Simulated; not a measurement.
Method: DFT PBE, scalar-relativistic, plane waves, PAW. All cells share a 420 eV cutoff and Γ-centred k meshes spaced at most about 0.3 Å⁻¹ (about 0.25 or finer for metals, 2π included). No spin polarisation.

These are static total energies at zero pressure.

Question: Which of these relaxed structures of GeBi₃ is the lowest in energy?
A.

```cif
data_structure
_symmetry_space_group_name_H-M 'Pm-3m'
_symmetry_Int_Tables_number 221
_cell_length_a 4.8875
_cell_length_b 4.8875
_cell_length_c 4.8875
_cell_angle_alpha 90.000
_cell_angle_beta 90.000
_cell_angle_gamma 90.000
_cell_volume 116.75
loop_
_atom_site_label
_atom_site_type_symbol
_atom_site_symmetry_multiplicity
_atom_site_Wyckoff_symbol
_atom_site_fract_x
_atom_site_fract_y
_atom_site_fract_z
_atom_site_occupancy
Ge1 Ge 1 a 0.00000 0.00000 0.00000 1
Bi1 Bi 3 c 0.00000 0.50000 0.50000 1
```

B.

```cif
data_structure
_symmetry_space_group_name_H-M 'P6_3/mmc'
_symmetry_Int_Tables_number 194
_cell_length_a 5.3177
_cell_length_b 5.3177
_cell_length_c 9.7860
_cell_angle_alpha 90.000
_cell_angle_beta 90.000
_cell_angle_gamma 120.000
_cell_volume 239.65
loop_
_atom_site_label
_atom_site_type_symbol
_atom_site_symmetry_multiplicity
_atom_site_Wyckoff_symbol
_atom_site_fract_x
_atom_site_fract_y
_atom_site_fract_z
_atom_site_occupancy
Ge1 Ge 2 c 0.33333 0.66667 0.25000 1
Bi1 Bi 2 b 0.00000 0.00000 0.25000 1
Bi2 Bi 4 f 0.33333 0.66667 0.57233 1
```

Answer: B. The other, A, lies 25 meV/atom higher. Forms: B anti-Na3As type, P6_3/mmc; A Cu3Au (L1_2) type, Pm-3m. Counting Bi atoms around Ge (those within 1.25 times the shortest such distance or 1.15 times the sum of covalent radii; a plus sign parts nearer from farther groups; the shortest distance is added where it is long for a bond): B has Ge 5+6; A has Ge 12 from 3.5 Å. Both come from invented guesses. Even the lowest of the cells shown lies +0.24 eV/atom against the elements.

For metals, differences of a few meV/atom aren't resolved. Spin–orbit coupling, which can matter for Bi, is left out. Cells relaxed within their symmetry can be saddle points. Some candidate types were left out of the draw beforehand, so a known form may be missing.
